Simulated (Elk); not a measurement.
The cell comes from COD entry 1539461, which wasn't checked; take it as a given geometry.

A run on YMg: DFT, PBE, all-electron APW+lo, Dirac cores, scalar-relativistic bands (Elk 11.2.3 with local patches). The input:

```
tasks
  0
  110
  115

xctype
  20

rgkmax
  8.0

gmaxvr
  16.0

lmaxapw
  10

lmaxo
  7

lmaxi
  1

nrmtscf
  2.0

nempty
  8

epspot
  1e-06

epsengy
  1e-05

maxscl
  120

hmaxvr
  6.0

lradstp
  4

swidth
  0.001

tforce
  .true.

sppath
  './'

avec
  7.17529009520 0.00000000000 0.00000000000
  0.00000000000 7.17529009520 0.00000000000
  0.00000000000 0.00000000000 7.17529009520

atoms
  2
  'Y.in'
  1
  0.500000000000 0.500000000000 0.500000000000   0.000 0.000 0.000
  'Mg.in'
  1
  0.000000000000 0.000000000000 0.000000000000   0.000 0.000 0.000

ngridk
  9 9 9
```

Sphere radii set in the species files: Mg 2.20, Y 2.60 bohr.

Total energy and RMS change of the potential by loop (first and last loops):

```json
{"loop": "1", "E (Ha)": "-3586.346661", "RMS ΔV (Ha)": "–"}
{"loop": "2", "E (Ha)": "-3587.261110", "RMS ΔV (Ha)": "5.56e-01"}
{"loop": "3", "E (Ha)": "-3587.056818", "RMS ΔV (Ha)": "3.24e-01"}
{"loop": "4", "E (Ha)": "-3586.513144", "RMS ΔV (Ha)": "1.28e-01"}
{"loop": "5", "E (Ha)": "-3586.207559", "RMS ΔV (Ha)": "3.89e-02"}
{"loop": "9", "E (Ha)": "-3586.058110", "RMS ΔV (Ha)": "2.35e-05"}
{"loop": "10", "E (Ha)": "-3586.057992", "RMS ΔV (Ha)": "7.37e-06"}
{"loop": "11", "E (Ha)": "-3586.057927", "RMS ΔV (Ha)": "2.30e-06"}
{"loop": "12", "E (Ha)": "-3586.057918", "RMS ΔV (Ha)": "5.78e-07"}
{"loop": "13", "E (Ha)": "-3586.057912", "RMS ΔV (Ha)": "7.29e-08"}
{"loop": "14", "E (Ha)": "-3586.057911", "RMS ΔV (Ha)": "3.96e-08"}
{"loop": "15", "E (Ha)": "-3586.057910", "RMS ΔV (Ha)": "1.02e-08"}
{"loop": "16", "E (Ha)": "-3586.057910", "RMS ΔV (Ha)": "–"}
```

Messages:

```
Error(writeefg): lmaxi too small for calculating the EFG : 1
 Run the ground-state calculation again with lmaxi >= 2
```

**Question.** Is the run sound, and if not, why?

**Answer.** In part. The ground state converged and stands; the field-gradient step (task 115) then stopped, since the gradient needs l = 2 in the inner part of the spheres and lmaxi = 1 leaves it out. lmaxi of 2 or more cures it.

Timing: the Elk run behind this (2 atoms in its input) lasted 23 s of wall time on one thread (processor not recorded). The command was `OMP_NUM_THREADS=1 elk`.
